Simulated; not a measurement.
Computed with DFT PBE, scalar-relativistic, plane waves, PAW. All cells share a 420 eV cutoff and Γ-centred k meshes spaced at most about 0.3 Å⁻¹ (about 0.25 or finer for metals, 2π included). Spin is collinear in cells that carry moments; the others ran without spin or lost their moments.

Temperature and zero-point effects are left out.

Two relaxed structures of TiTeSe:

A. (no moments)

```yaml
crystal:
  lattice:
    - [3.64985, 0.00000, 0.00000]
    - [-1.82492, 3.16086, 0.00000]
    - [0.00000, 0.00000, 6.94145]
  atoms:
    - { symbol: Ti, position: [0.00000, 0.00000, 0.97937] }
    - { symbol: Te, position: [0.66667, 0.33333, 0.24619] }
    - { symbol: Se, position: [0.33333, 0.66667, 0.77445] }
```

B. (parallel moments up to 0.3 μB)

```yaml
crystal:
  lattice:
    - [4.72597, 0.00000, 0.00000]
    - [-2.36299, 4.09281, 0.00000]
    - [0.00000, 0.00000, 4.86538]
  atoms:
    - { symbol: Ti, position: [0.66667, 0.33333, 0.50000] }
    - { symbol: Te, position: [0.33333, 0.66667, 0.50000] }
    - { symbol: Se, position: [0.66667, 0.33333, 0.00000] }
```

Task: Which form is favoured at zero pressure, and by what margin per atom?

Result: A is lower, by 0.45 eV/atom. A has Te and Se ordered on cadmium iodide sites, space group P3m1 (No. 156), 26.7 Å³/atom and no gap on its mesh; B has space group P-6m2 (No. 187), 31.4 Å³/atom and no gap. Counting Se or Te atoms around Ti (for each partner element, those within 1.25 times its shortest distance or 1.15 times the sum of covalent radii, where it is the nearest in units of that sum or under 1.3), A has Ti 6 and B has Ti 5. Their magnetic states differ too. Origin: A, reached from a Materials Project cell; B, invented.

Weakly bound directions are ill-defined at this level, which has no dispersion term (P3m1), and this can change margins and order among such cells. Spin–orbit coupling, which can matter for Te, is left out. The magnetic state reached may not be the lowest. Cells relaxed within their symmetry can be saddle points. Some structure types and database cells were kept out of the candidates from the start, so a known form may be missing.
